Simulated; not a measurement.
Formation energy of LuF3

Method: PBE, scalar-relativistic; no spin polarisation; PAW, 420 eV, 10×10×8 k-mesh, Gaussian smearing of 0.05 eV; PAW files: the program's generated set soft_2.

The chain of runs began from a structure of the Materials Project database, expanded in volume; all values here are this work's own. Such entries can be computed or ordered models and not known phases.

The structure is trigonal, space group P-3m1 (No. 164). The conventional cell has a = 3.926 Å, b = 3.926 Å, c = 4.309 Å, α = 90.00°, β = 90.00°, γ = 120.00°. Around F (site symmetry 3m) lie 3 Lu at 2.31 Å and 3 F at 2.44 Å. Around F (site symmetry -3m) lie 2 Lu at 2.15 Å. Lu (site symmetry -3m) is surrounded by 8 F at 2.15 to 2.31 Å. (Neighbours are counted to 15 % beyond the shortest distance.)

The elements were computed in their standard states (gases as isolated molecules) with the same datasets, cutoff and functional. Absolute energies hang on the potentials; compare differences alone.

Energy of the relaxed cell (4 atoms, smearing extrapolated to zero): -17165.106 eV. Elements, in eV/atom: F -805.594, Lu -14732.426.

Question: What is the formation energy?

Answer: [-17165.106 − (3 × -805.594 + 1 × -14732.426)] / 4 = -3.97 eV/atom, or -384 kJ per mole of atoms.

The value is for 0 K, without zero-point energy and without any correction for the binding of gas molecules. Uncorrected semilocal values for oxides, chalcogenides and halides often miss by tenths of an eV an atom. A negative value shows stability against the elements alone, not against other compounds or structures.

Bader charges against formal ones: F −0.79 (−1), Lu +2.36 (+3). The cations give up 79 % of the formal charge; Bader charges stay under formal ones because the anions' density reaches into the cations' basins.

Formal charges F⁻, Lu³⁺ balance and leave closed shells on every ion, so a band insulator is expected, and the gap is 6.74 eV.

Kohn–Sham gaps of semilocal functionals lie under measured ones, often by a third or more. For elements this heavy, spin–orbit coupling would shift levels and gaps; it isn't included here.

The PBE single point behind this (4 atoms in its input) took 23 s of wall time on 2 threads of Intel Xeon Platinum 8488C (Sapphire Rapids), with a peak memory of 0.65 GiB. The command was `dft run input.yaml --threads 2 --pin off --max-ram 3072MiB --backend cpu --events-out ev --progress --plain --runs-dir out`. The host was shared with other jobs. The program was a development build.
